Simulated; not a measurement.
# Te2Mo (P6_3/mmc): settings compared

Aim: see how the results for Te2Mo move with the level of theory and the settings. Levels: PBE, revPBE, BLYP, PBEsol. Tasks: band structure.

Everything below comes from runs of the program. Logs are shortened: lines on timing, memory, paths and dates and some standing lists are left out, and cuts for length are marked.

**Experimental background.**

“Broadband infrared study of pressure-tunable Fano resonance and metallization transition in 2H-MoTe2”, 2022, pmc:9569381 quotes, for a bulk crystal of Te2Mo at 300 K: band gap 0.88 ± 0.05 eV (indirect).

The results are compared with them further down.

### 1 The structure

The structure is hexagonal, space group P6_3/mmc (No. 194). Conventional cell: a = 3.518 Å, b = 3.518 Å, c = 13.974 Å, α = 90.00°, β = 90.00°, γ = 120.00°. Te (site symmetry 3m) is surrounded by 3 Mo at 2.72 Å. Around Mo (site symmetry -6m2) lie 6 Te at 2.72 Å.

### 2 Band structure, PBE

File input.yaml:

```yaml
crystal:
  lattice:
    - [3.5182, 0.0, 0.0]
    - [-1.7591, 3.0468505756, 0.0]
    - [0.0, 0.0, 13.9736]
  atoms:
    - { symbol: Te, position: [0.6666666667, 0.3333333333, 0.379] }
    - { symbol: Te, position: [0.3333333333, 0.6666666667, 0.879] }
    - { symbol: Te, position: [0.6666666667, 0.3333333333, 0.121] }
    - { symbol: Te, position: [0.3333333333, 0.6666666667, 0.621] }
    - { symbol: Mo, position: [0.6666666667, 0.3333333333, 0.75] }
    - { symbol: Mo, position: [0.3333333333, 0.6666666667, 0.25] }
hamiltonian:
  xc: pbe
  pseudopotentials: { kind: paw }
kpoints:
  mp_grid: { grid: [9, 9, 2] }
  band_path:
    path:
      - [[0.0, 0.0, 0.0], [0.5, 0.0, 0.0], [0.3333333333, 0.3333333333, 0.0], [0.0, 0.0, 0.0], [0.0, 0.0, 0.5], [0.5, 0.0, 0.5], [0.3333333333, 0.3333333333, 0.5], [0.0, 0.0, 0.5]]
      - [[0.5, 0.0, 0.5], [0.5, 0.0, 0.0]]
      - [[0.3333333333, 0.3333333333, 0.0], [0.3333333333, 0.3333333333, 0.5]]
    npoints: 14
scf:
  occupations: { method: fermi_dirac, width: 0.05 }
  n_extra_bands: 15
output:
  forces: true
  stress: true
  eigenvalues: true
  fatbands: false
```

Potentials or basis: built-in PAW.

The run is started by

```
$ dft run input.yaml --threads 2 --pin off --max-ram 5632MiB --backend cpu --events-out ev --progress --plain --runs-dir out
```

The program printed:

```text
Warning: RAYON_NUM_THREADS=2 ignored (pool sized by the plan → 2); use --threads N
scf.n_extra_bands = 15 over 46 filled bands (N_el = 92.0): the run solves 61 bands
Engine: dft, x86_64-unknown-linux-gnu
Pseudopotentials: kind: paw
Pseudopotential: Te, paw, valence charge 16, recommended cutoff 420 eV (normal), Te.paw
Pseudopotential: Mo, paw, valence charge 14, recommended cutoff 420 eV (normal), Mo.paw
Functional definition: PBE
  parameter kappa = 0.804
  parameter beta = 0.06672455060314922
  exchange = pbe_x(kappa = kappa, mu = beta*pi^2/3)
  correlation = pbe_c(beta = beta)
Crystal: 6 atoms, lattice volume = 149.789 Å³
Basis set: ecut = 420 eV, 2909 PW (Γ), exchange–correlation on 48×48×192 points (8 copies of the dense FFT grid, shifted against one another)
Bands: 61, of which v1, the nominal top of the filled ones, is band 46 counted from 1 (45 counted from 0)
Symmetry: 24 space group operations
Space group: P63/mmc (ITA 194), of the structure as read, at distance tolerance 5.3e-5 Å
k-points: 24 of 162
Non-local potential: Te, projectors of the file, l = 0: 2, l = 1: 2, l = 2: 2, l = 3: 2
Non-local potential: Mo, projectors of the file, l = 0: 3, l = 1: 2, l = 2: 2, l = 3: 1
PAW form: soft (Blöchl's): semilocal exchange-correlation on the pseudo side does not see the compensation charge
PAW one-centre angular grid: Te, 590 points (default); XC on 64 Gauss nodes
PAW one-centre angular grid: Mo, 590 points (default); XC on 64 Gauss nodes
Initial density: superposition of atomic densities (neutral atoms: chi_scale 0, normalization atom), corrected by the library's trained network
Initial wavefunctions: pseudopotential atomic-orbital guess
Functional: x = pbe(κ = 0.804, μ = 0.2195149727645171), c = pbe(β = 0.06672455060314922)
SCF iter   1: F=—  HF=-37833.381882 eV  |F-HF|=—  |Δ(HF+E_count)|=         —  Δρ=4.19e-3  dr2=8.88e-3  ethr=1.77e-3  ⟨swp⟩=6.8  Hψ=5985  notcnv=0  defer=27
preconditioner: auto → Resta (q_TF=auto, 2.515 Å⁻¹)  ε∞=5.1  [insulator: Δε(μ)=0.789 eV  Ē_g=8.976 eV  σ=0.050 eV  W_gap=1.00  n_scr=52 (ndim 8)  ℏωp=18.2 eV  f_vac=0.021  D(μ)=0.00/eV (n_scr^D=0)  ε∞_Penn≈5.1]
SCF iter   2: F=—  HF=-37833.390129 eV  |F-HF|=—  |Δ(HF+E_count)|=   8.25e-3  Δρ=2.47e-3  dr2=3.32e-3  ethr=9.66e-6  ⟨swp⟩=2.0  Hψ=2193  notcnv=0  defer=84
SCF iter   3: F=—  HF=-37833.393852 eV  |F-HF|=—  |Δ(HF+E_count)|=   3.72e-3  Δρ=1.09e-3  dr2=2.32e-3  ethr=3.60e-6  ⟨swp⟩=2.0  Hψ=1658  notcnv=0  defer=84
SCF iter   4: F=—  HF=-37833.394325 eV  |F-HF|=—  |Δ(HF+E_count)|=   4.73e-4  Δρ=1.19e-4  dr2=2.00e-5  ethr=2.53e-6  ⟨swp⟩=2.0  Hψ=1646  notcnv=0  defer=84
SCF iter   5: F=—  HF=-37833.394396 eV  |F-HF|=—  |Δ(HF+E_count)|=   7.12e-5  Δρ=5.44e-5  dr2=5.01e-6  ethr=2.17e-8  ⟨swp⟩=3.0  Hψ=2415  notcnv=0  defer=84
SCF iter   6: F=—  HF=-37833.394406 eV  |F-HF|=—  |Δ(HF+E_count)|=   9.52e-6  Δρ=1.41e-5  dr2=3.86e-7  ethr=5.45e-9  ⟨swp⟩=2.0  Hψ=1742  notcnv=0  defer=84
SCF iter   7: F=-37833.394406 eV  HF=-37833.394406 eV  |F-HF|=1.22e-8  |Δ(HF+E_count)|=   6.57e-7  Δρ=4.90e-6  dr2=7.02e-8  ethr=1.09e-10  ⟨swp⟩=12.0  Hψ=7067  notcnv=0
SCF 1 converged in 7 iterations: F = -37833.394406 eV  dr2 = 7.02e-8
NSCF: frozen V_eff on 129 k-points
SCF converged after 7 iterations
Free energy (F): -37833.394406 eV
Harris-Foulkes:  -37833.394406 eV  (|F-HF|=1.22e-8)
Internal energy: -37833.394381 eV  (E = F + TS)
E sigma→0 (E₀):  -37833.394394 eV
Entropy (-TS):   -0.000026 eV (-0.004 meV/atom)
Fermi energy:    12.847002 eV
--- Per-component energies (eV) ---
  E_band       = -1144.059209
  E_kinetic    = 1609.782777
  E_local      = -7394.334978  (includes V_loc(G=0)·N_el)
  E_nonlocal   = -952.597972
  E_hartree    = 4140.472976
  E_xc         = -866.129838
  E_vxc        = -877.433172  (∫ρ·V_xc dr)
  E_paw        = -25053.965129  (= ΣΔE_a)
  E_vpaw       = -1810.418567  (= ΣTr[D̂ρ^β])
  E_aug_tail   = -0.000600  (compensation charges beyond the density's cutoff)
  E_ewald      = -9316.621616
  E_smearing   = -0.000026  (= −TS)
  E_closure    = 0.000000  (closes the sum)
  Σ components = -37833.394406   (vs F -37833.394406, Δ=0.00e0)
--- Forces (eV/Å), atoms counted from 1 ---
  atom   1  Te    -0.00000000    -0.00000000     0.17470568
  atom   2  Te     0.00000000     0.00000000     0.17470568
  atom   3  Te     0.00000000    -0.00000000    -0.17470568
  atom   4  Te     0.00000000     0.00000000    -0.17470568
  atom   5  Mo    -0.00000000    -0.00000000     0.00000000
  atom   6  Mo    -0.00000000     0.00000000     0.00000000
  max |Σ_I F_I| component: 5.55e-17 eV/Å
--- Stress (GPa, compression-positive) ---
        2.701650      -0.000000       0.000000
       -0.000000       2.701650       0.000000
        0.000000       0.000000       3.384940
  P = ⅓ Tr σ = 2.9294 GPa (29.294 kbar)
--- Band table (eV; the first three rows and the last of 24) ---
  k-point 0: bands = ["-48.3361", "-48.3360", "-24.2335", "-24.2335", "-24.2331", "-24.2331", "-24.2219", "-24.2219", "-24.2217", "-24.2217", "-24.1680", "-24.1680", "-24.1665", "-24.1665", "-24.1572", "-24.1572", "-24.1557", "-24.1557", "-24.1467", "-24.1452", "-24.1376", "-24.1362", "-22.4999", "-22.4999", "-22.3526", "-22.3526", "-22.3526", "-22.3526", "-0.5626", "-0.2392", "0.2914", "0.7977", "6.5873", "7.8886", "9.3691", "10.6480", "10.6480", "10.6636", "10.6636", "11.4270", "11.4283", "11.4283", "11.4638", "11.4638", "12.1535", "12.4780", "15.3792", "15.3792", "15.5120", "15.5120", "15.6035", "15.6035", "15.8585", "15.8585", "18.1888", "18.6615", "19.6448", "20.1199", "20.8074", "21.3750", "21.3750"]
  k-point 1: bands = ["-48.3360", "-48.3360", "-24.2333", "-24.2333", "-24.2333", "-24.2333", "-24.2218", "-24.2218", "-24.2218", "-24.2218", "-24.1673", "-24.1673", "-24.1673", "-24.1673", "-24.1564", "-24.1564", "-24.1564", "-24.1564", "-24.1460", "-24.1460", "-24.1368", "-24.1368", "-22.4999", "-22.4999", "-22.3526", "-22.3526", "-22.3526", "-22.3526", "-0.4391", "-0.4391", "0.5793", "0.5793", "7.0874", "7.0874", "10.4490", "10.4490", "10.6557", "10.6557", "10.6557", "10.6557", "11.4462", "11.4462", "11.4462", "11.4462", "12.3965", "12.3965", "15.4169", "15.4169", "15.4169", "15.4169", "15.7592", "15.7592", "15.7592", "15.7592", "18.5141", "18.5141", "20.3511", "20.3511", "20.4260", "20.4260", "21.5879"]
  k-point 2: bands = ["-48.3350", "-48.3350", "-24.2322", "-24.2319", "-24.2307", "-24.2304", "-24.2239", "-24.2236", "-24.2195", "-24.2192", "-24.1690", "-24.1685", "-24.1674", "-24.1672", "-24.1605", "-24.1591", "-24.1574", "-24.1560", "-24.1454", "-24.1442", "-24.1362", "-24.1349", "-22.4917", "-22.4917", "-22.3692", "-22.3692", "-22.3556", "-22.3556", "-0.3886", "-0.0680", "0.4202", "0.9100", "6.7796", "8.0698", "9.2787", "10.2606", "10.2975", "10.7839", "10.8110", "10.8537", "11.1999", "11.2478", "11.4066", "11.4702", "12.2915", "12.3664", "14.8753", "14.8907", "14.9104", "15.0075", "15.2154", "15.4600", "15.5314", "15.7030", "18.8058", "19.3305", "19.6925", "20.5941", "20.9813", "21.1356", "21.1928"]
  k-point 23: bands = ["-48.3257", "-48.3257", "-24.2378", "-24.2378", "-24.2156", "-24.2156", "-24.2099", "-24.2099", "-24.2093", "-24.2093", "-24.1869", "-24.1869", "-24.1749", "-24.1749", "-24.1622", "-24.1622", "-24.1621", "-24.1621", "-24.1387", "-24.1387", "-24.1242", "-24.1242", "-22.4681", "-22.4681", "-22.4248", "-22.4248", "-22.4219", "-22.4219", "1.9551", "1.9551", "2.1600", "2.1600", "7.6911", "7.6911", "7.8302", "7.8302", "8.4528", "8.4528", "8.8529", "8.8529", "9.7367", "9.7367", "10.4831", "10.4831", "12.2662", "12.2662", "13.4573", "13.4573", "14.1039", "14.1039", "14.8581", "14.8581", "16.1107", "16.1107", "17.4594", "17.4594", "18.2847", "18.2847", "19.7907", "19.7907", "21.3044"]
```

bands.tsv:

```text
[... 151 lines left out ...]
```

Run time: 41 s. Hardware: 2 threads of Intel Xeon at 2.50GHz (Skylake/Cascade Lake), shared host; peak memory 0.8 GiB.

What came out:

```yaml
Free_energy: -37833.3944 eV
Pressure: 2.9 GPa
Largest_force: 0.175 eV/Å
Band_gap_on_the_k_mesh: 0.78 eV, indirect (least direct gap 1.04 eV)
Band_gap_along_the_path: 0.71 eV, indirect (least direct gap 1.04 eV)
```

Forces on the atoms (eV/Å):
```
Te   0.000  0.000  0.175
Te   0.000  0.000  0.175
Te   0.000  0.000 -0.175
Te   0.000  0.000 -0.175
Mo   0.000  0.000  0.000
Mo   0.000  0.000  0.000
```

Stress tensor (GPa, compression positive):
```
2.70 0.00 0.00
0.00 2.70 0.00
0.00 0.00 3.38
```

Levels at the corners of the path, in eV from the valence-band top:
| point | band 42 | band 43 | band 44 | band 45 | band 46 | band 47 | band 48 | band 49 | band 50 | band 51 |
| --- | --- | --- | --- | --- | --- | --- | --- | --- | --- | --- |
| Γ | -1.05 | -1.01 | -1.01 | -0.32 | 0.00 | 2.90 | 2.90 | 3.03 | 3.03 | 3.13 |
| M | -1.81 | -1.01 | -0.96 | -0.60 | -0.31 | 1.27 | 1.32 | 1.46 | 1.79 | 2.62 |
| K | -3.12 | -1.83 | -1.83 | -0.31 | -0.07 | 0.97 | 0.97 | 1.16 | 2.17 | 2.31 |
| Γ | -1.05 | -1.01 | -1.01 | -0.32 | 0.00 | 2.90 | 2.90 | 3.03 | 3.03 | 3.13 |
| A | -1.03 | -1.03 | -1.03 | -0.08 | -0.08 | 2.94 | 2.94 | 2.94 | 2.94 | 3.28 |
| L | -1.93 | -0.97 | -0.97 | -0.46 | -0.46 | 1.29 | 1.29 | 1.64 | 1.64 | 3.05 |
| H | -2.74 | -1.99 | -1.99 | -0.21 | -0.21 | 0.98 | 0.98 | 1.63 | 1.63 | 2.38 |
| A | -1.03 | -1.03 | -1.03 | -0.08 | -0.08 | 2.94 | 2.94 | 2.94 | 2.94 | 3.28 |
| L | -1.93 | -0.97 | -0.97 | -0.46 | -0.46 | 1.29 | 1.29 | 1.64 | 1.64 | 3.05 |
| M | -1.81 | -1.01 | -0.96 | -0.60 | -0.31 | 1.27 | 1.32 | 1.46 | 1.79 | 2.62 |
| K | -3.12 | -1.83 | -1.83 | -0.31 | -0.07 | 0.97 | 0.97 | 1.16 | 2.17 | 2.31 |
| H | -2.74 | -1.99 | -1.99 | -0.21 | -0.21 | 0.98 | 0.98 | 1.63 | 1.63 | 2.38 |

Caveat: the k mesh misses the band edges, so the gap on the mesh is wider than the one along the path; spin-orbit coupling is left out, which moves the levels of the heavy elements; this functional lacks dispersion, which binds the layers, so the pressure and a relaxed spacing across them are unreliable.

### 3 Band structure, revPBE

input.yaml, as its differences from that of step 2:

```diff
@@ -13,3 +13,3 @@
 hamiltonian:
-  xc: pbe
+  xc: revpbe
   pseudopotentials: { kind: paw }
@@ -30,2 +30,2 @@
   eigenvalues: true
-  fatbands: false
+  fatbands: true
```

Potentials or basis: built-in PAW.

The run is started by

```
$ dft run input.yaml --threads 2 --pin off --max-ram 5632MiB --backend cpu --events-out ev --progress --plain --runs-dir out
```

Wall time 55 s (2 threads of Intel Xeon at 2.50GHz (Skylake/Cascade Lake), shared host); peak memory 0.8 GiB.

It converged, with:

```yaml
Free_energy: -37868.4856 eV
Pressure: 4.3 GPa
Largest_force: 0.234 eV/Å
Band_gap_on_the_k_mesh: 0.80 eV, indirect (least direct gap 1.04 eV)
Band_gap_along_the_path: 0.73 eV, indirect (least direct gap 1.04 eV)
```

Forces in eV/Å, atoms in the order of the input:
```
Te   0.000  0.000  0.234
Te   0.000  0.000  0.234
Te   0.000  0.000 -0.234
Te   0.000  0.000 -0.234
Mo   0.000  0.000  0.000
Mo   0.000  0.000  0.000
```

Stress tensor (GPa, compression positive):
```
4.06 0.00 0.00
0.00 4.06 0.00
0.00 0.00 4.88
```

Levels at the corners of the path, in eV from the valence-band top:
```tsv
point	band 44	band 45	band 46	band 47	band 48	band 49
Γ	-1.01	-0.33	0.00	2.91	2.91	3.04
M	-0.95	-0.60	-0.31	1.27	1.33	1.47
K	-1.84	-0.30	-0.06	0.98	0.98	1.18
Γ	-1.01	-0.33	0.00	2.91	2.91	3.04
A	-1.03	-0.08	-0.08	2.94	2.94	2.94
L	-0.96	-0.46	-0.46	1.30	1.30	1.65
H	-2.00	-0.20	-0.20	0.99	0.99	1.64
A	-1.03	-0.08	-0.08	2.94	2.94	2.94
L	-0.96	-0.46	-0.46	1.30	1.30	1.65
M	-0.95	-0.60	-0.31	1.27	1.33	1.47
K	-1.84	-0.30	-0.06	0.98	0.98	1.18
H	-2.00	-0.20	-0.20	0.99	0.99	1.64
```

Caveat: the k mesh misses the band edges, so the gap on the mesh is wider than the one along the path; spin-orbit coupling is left out, which moves the levels of the heavy elements; this functional lacks dispersion, which binds the layers, so the pressure and a relaxed spacing across them are unreliable; the PAW data sets come from PBE, with cores solved anew for the run's functional, which leaves a small shift of forces and pressure.

### 4 Band structure, BLYP

input.yaml, as its differences from that of step 3:

```diff
@@ -13,3 +13,3 @@
 hamiltonian:
-  xc: revpbe
+  xc: blyp
   pseudopotentials: { kind: paw }
@@ -30,2 +30,6 @@
   eigenvalues: true
-  fatbands: true
+  fatbands: false
+  write_density: true
+  write_potential: true
+  elf: true
+  volumetric_format: npy
```

The run is started by

```
$ dft run input.yaml --threads 2 --pin off --max-ram 5632MiB --backend cpu --events-out ev --progress --plain --runs-dir out
```

It took 41 s on 2 threads of Intel Xeon at 2.50GHz (Skylake/Cascade Lake), shared host; peak memory 0.87 GiB.

Results (log left out):

```
Free energy             : -37927.6639 eV
Pressure                : 9.1 GPa
Largest force           : 0.460 eV/Å
Band gap on the k mesh  : 0.82 eV, indirect (least direct gap 1.04 eV)
Band gap along the path : 0.74 eV, indirect (least direct gap 1.04 eV)
```

Forces on the atoms (eV/Å):
```
Te   0.000  0.000  0.460
Te   0.000  0.000  0.460
Te   0.000  0.000 -0.460
Te   0.000  0.000 -0.460
Mo   0.000  0.000  0.000
Mo   0.000  0.000  0.000
```

Stress tensor (GPa, compression positive):
```
9.33 0.00 0.00
0.00 9.33 0.00
0.00 0.00 8.55
```

Levels at the corners of the path, in eV from the valence-band top:
| point | band 43 | band 44 | band 45 | band 46 | band 47 | band 48 | band 49 | band 50 |
| --- | --- | --- | --- | --- | --- | --- | --- | --- |
| Γ | -1.02 | -1.00 | -0.33 | 0.00 | 2.84 | 2.84 | 2.97 | 2.97 |
| M | -0.90 | -0.88 | -0.61 | -0.33 | 1.23 | 1.29 | 1.45 | 1.76 |
| K | -1.85 | -1.85 | -0.29 | -0.08 | 0.96 | 0.96 | 1.23 | 2.18 |
| Γ | -1.02 | -1.00 | -0.33 | 0.00 | 2.84 | 2.84 | 2.97 | 2.97 |
| A | -1.04 | -1.04 | -0.08 | -0.08 | 2.88 | 2.88 | 2.88 | 2.88 |
| L | -0.88 | -0.88 | -0.47 | -0.47 | 1.26 | 1.26 | 1.62 | 1.62 |
| H | -2.01 | -2.01 | -0.20 | -0.20 | 0.97 | 0.97 | 1.67 | 1.67 |
| A | -1.04 | -1.04 | -0.08 | -0.08 | 2.88 | 2.88 | 2.88 | 2.88 |
| L | -0.88 | -0.88 | -0.47 | -0.47 | 1.26 | 1.26 | 1.62 | 1.62 |
| M | -0.90 | -0.88 | -0.61 | -0.33 | 1.23 | 1.29 | 1.45 | 1.76 |
| K | -1.85 | -1.85 | -0.29 | -0.08 | 0.96 | 0.96 | 1.23 | 2.18 |
| H | -2.01 | -2.01 | -0.20 | -0.20 | 0.97 | 0.97 | 1.67 | 1.67 |

Caveat: the k mesh misses the band edges, so the gap on the mesh is wider than the one along the path; spin-orbit coupling is left out, which moves the levels of the heavy elements; this functional lacks dispersion, which binds the layers, so the pressure and a relaxed spacing across them are unreliable; the PAW data sets come from PBE, with cores solved anew for the run's functional, which leaves a small shift of forces and pressure.

(Continued in part 2 of 2.)
